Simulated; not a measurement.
Mn3Ge: settings compared

Launch command:

```bash
dft run input.yaml --threads 1 --pin off --max-ram 2560MiB --backend cpu --events-out ev --progress --plain --runs-dir out
```

Input:

```yaml
crystal:
  lattice:
    - [3.837157, 0.0, 0.0]
    - [0.0, 3.837157, 0.0]
    - [0.0, 0.0, 3.837157]
  atoms:
    - { symbol: Ge, position: [0.0, 0.0, 0.0] }
    - { symbol: Mn, position: [0.0, 0.5, 0.5] }
    - { symbol: Mn, position: [0.5, 0.0, 0.5] }
    - { symbol: Mn, position: [0.5, 0.5, 0.0] }
  symmetry: { tolerance: 0.0003 }
kpoints:
  mp_grid: { grid: [5, 5, 5], shift: [0, 0, 0] }
magnetization:
  spin_polarized: false
scf:
  occupations: { method: fermi_dirac }
hamiltonian:
  pseudopotentials: { kind: paw }
  xc: pbe
basis:
  ecutwfc: 420
output:
  forces: true
  stress: true
  eigenvalues: true
  write_density: true
  write_potential: true
  elf: true
  volumetric_format: npy
relax:
  max_steps: 40
  cell: {}
```

Origin of the cell: a database entry, scaled a little.

The smearing width isn't typed, so it takes its default of 0.1 eV.

Output of this run (shortened):

```
Pseudopotentials: kind: paw
Pseudopotential: Ge, paw, valence charge 14, recommended cutoff 420 eV (normal), Ge.paw
Pseudopotential: Mn, paw, valence charge 15, recommended cutoff 420 eV (normal), Mn.paw
Functional definition: PBE
  exchange = pbe_x(kappa = kappa, mu = beta*pi^2/3)
  correlation = pbe_c(beta = beta)
Crystal: 4 atoms, lattice volume = 56.497 Å³
Basis set: ecut = 420 eV, 1141 PW (Γ), exchange–correlation on 54×54×54 points (8 copies of the dense FFT grid, shifted against one another)
Bands: 36, of which v1, the nominal top of the filled ones, is band 30 counted from 1 (29 counted from 0)
Symmetry: 48 space group operations
Space group: Pm-3m (ITA 221), of the structure as read, at distance tolerance 1.2e-3 Å
k-points: 10 of 125
[… 4 lines left out …]
Initial density: superposition of atomic densities (neutral atoms: chi_scale 0, normalization atom), corrected by the library's trained network
Functional: x = pbe(κ = 0.804, μ = 0.219515), c = pbe(β = 0.066725)
SCF iter   1: F=—  HF=-15989.839838 eV  Δρ=5.14e-3  dr2=8.86e-3
SCF iter   2: F=—  HF=-15989.838765 eV  Δρ=1.97e-3  dr2=1.79e-3
SCF iter   3: F=—  HF=-15989.838612 eV  Δρ=9.54e-4  dr2=3.98e-4
SCF iter   4: F=—  HF=-15989.838558 eV  Δρ=2.28e-4  dr2=3.95e-5
SCF iter   5: F=—  HF=-15989.838576 eV  Δρ=1.09e-4  dr2=4.82e-6
SCF iter   6: F=—  HF=-15989.838575 eV  Δρ=2.35e-5  dr2=2.49e-7
SCF iter   7: F=-15989.838575 eV  HF=-15989.838576 eV  Δρ=8.71e-6  dr2=3.53e-8
relax step   1: F+E_penalty+E_count = -15989.838575 eV  Δ(F+E_penalty+E_count) = +0.000e0 eV  max|allowed force component| = 0.0 eV/Å  Δτ_max = 0.0000 Å  P = -28.448 GPa  Ω = 56.497 Å³  (7 SC […]
relax step   2: F+E_penalty+E_count = -15990.842823 eV  Δ(F+E_penalty+E_count) = -1.004e0 eV  max|allowed force component| = 0.0 eV/Å  Δτ_max = 0.0000 Å  P = -9.278 GPa  Ω = 48.631 Å³  energy […]
relax step   3: F+E_penalty+E_count = -15990.894559 eV  Δ(F+E_penalty+E_count) = -5.174e-2 eV  max|allowed force component| = 0.0 eV/Å  Δτ_max = 0.0000 Å  P = +4.806 GPa  Ω = 45.567 Å³  energ […]
relax step   4: F+E_penalty+E_count = -15990.907920 eV  Δ(F+E_penalty+E_count) = -1.336e-2 eV  max|allowed force component| = 0.0 eV/Å  Δτ_max = 0.0000 Å  P = -0.079 GPa  Ω = 46.509 Å³  energ […]
relax step   5: F+E_penalty+E_count = -15990.907929 eV  Δ(F+E_penalty+E_count) = -8.364e-6 eV  max|allowed force component| = 0.0 eV/Å  Δτ_max = 0.0000 Å  P = -0.002 GPa  Ω = 46.493 Å³  energ […]
relax step   6: F+E_penalty+E_count = -15990.904711 eV  Δ(F+E_penalty+E_count) = +3.217e-3 eV  max|allowed force component| = 0.0 eV/Å  Δτ_max = 0.0000 Å  P = +0.024 GPa  Ω = 46.493 Å³  stress off target by 2.42e-2 GPa […]
SCF 6 converged in 8 iterations: F = -15990.904711 eV  dr2 = 1.48e-11
basis re-selected at this cell: Δ(F+E_penalty+E_count) = +3.217e-3 eV, ΔP = +0.026 GPa vs the last step (what re-selecting the basis moved, of the pressure what is left beyond the Pulay corre […]
SCF converged after 8 iterations
Free energy (F): -15990.904711 eV
Harris-Foulkes:  -15990.904711 eV  (|F-HF|=1.09e-11)
Internal energy: -15990.599079 eV  (E = F + TS)
E sigma→0 (E₀):  -15990.751895 eV
Entropy (-TS):   -0.305632 eV (-76.408 meV/atom)
Fermi energy:    19.058109 eV
--- Per-component energies (eV) ---
  E_band       = -535.267885
  E_kinetic    = 1041.685907
  E_local      = -6676.478839  (includes V_loc(G=0)·N_el)
  E_nonlocal   = 1138.074666
  E_hartree    = 2838.883297
  E_xc         = -422.804931
  E_vxc        = -509.792410  (∫ρ·V_xc dr)
  E_paw        = -5917.499360  (= ΣΔE_a)
  E_vpaw       = -1206.523966  (= ΣTr[D̂ρ^β])
  E_aug_tail   = 0.000166  (compensation charges beyond the density's cutoff)
  E_ewald      = -7992.459986
  E_smearing   = -0.305632  (= −TS)
  Σ components = -15990.904711   (vs F -15990.904711, Δ=0.00e0)
--- Forces (eV/Å), atoms counted from 1 ---
  atom   1  Ge     0.000000     0.000000     0.000000
  atom   2  Mn    -0.000000     0.000000    -0.000000
  atom   3  Mn    -0.000000     0.000000    -0.000000
  atom   4  Mn     0.000000     0.000000    -0.000000
  max |Σ_I F_I| component: 0.0 eV/Å
--- Stress (GPa, compression-positive) ---
        0.024231       0.000000      -0.000000
        0.000000       0.024231      -0.000000
       -0.000000      -0.000000       0.024231
  P = ⅓ Tr σ = 0.0242 GPa (0.242 kbar)
--- Relaxed structure (5 steps of the walk, 5 accepted, 1 SCFs on fresh bases) ---
  F+E_penalty+E_count = -15990.904711 eV   max|allowed force component| = 0.0 eV/Å   (the final SCF, on the basis selected at the relaxed cell)
  cell:  # Å, volume = 46.4929 Å³
    - [3.595801, 0.0, 0.0]
    - [0.0, 3.595801, 0.0]
    - [0.0, 0.0, 3.595801]
  atoms:
    - { symbol: Ge, position: [0.0, 0.0, 0.0] }
    - { symbol: Mn, position: [0.0, 0.5, 0.5] }
    - { symbol: Mn, position: [0.5, 0.0, 0.5] }
    - { symbol: Mn, position: [0.5, 0.5, 0.0] }
```

The same input was run again with these changes:

1. `hamiltonian.dispersion` default → d3bjatm
2. `scf.algorithm` default → density_mixing
3. `kpoints.mp_grid.shift` [0, 0, 0] → [0.5, 0.5, 0.5]; `hamiltonian.dispersion` default → d3bj
4. `magnetization.spin_polarized` false → "yes please"; `scf.max_iter` default → 80; typed moments: none

| run | end | SCF iterations | volume (Å³/atom) | max force component (eV/Å) | moment (μB) | ΔE(σ→0) (meV/atom) |
| --- | --- | --- | --- | --- | --- | --- |
| base | converged | 41 | 11.62 | 0.000 | – | 0 |
| 1 | converged | 42 | 11.39 | 0.000 | – | – |
| 2 | converged | 41 | 11.62 | 0.000 | – | 0.00 |
| 3 | converged | 43 | 11.36 | 0.000 | – | – |
| 4 | input refused | 0 | – | – | – | – |

Energies are compared only where functional, datasets, charge and starting cell are the same.

Caveats of the base run: no spin polarisation, so a magnetic state may lie lower; the k mesh is coarse if the cell is a metal; the relaxation held the start's symmetry, so the end may be a saddle point.

The base run took 11 s on 1 thread of Arm Neoverse V1, on a shared host, peak memory 0.33 GiB, from the program's own first density.
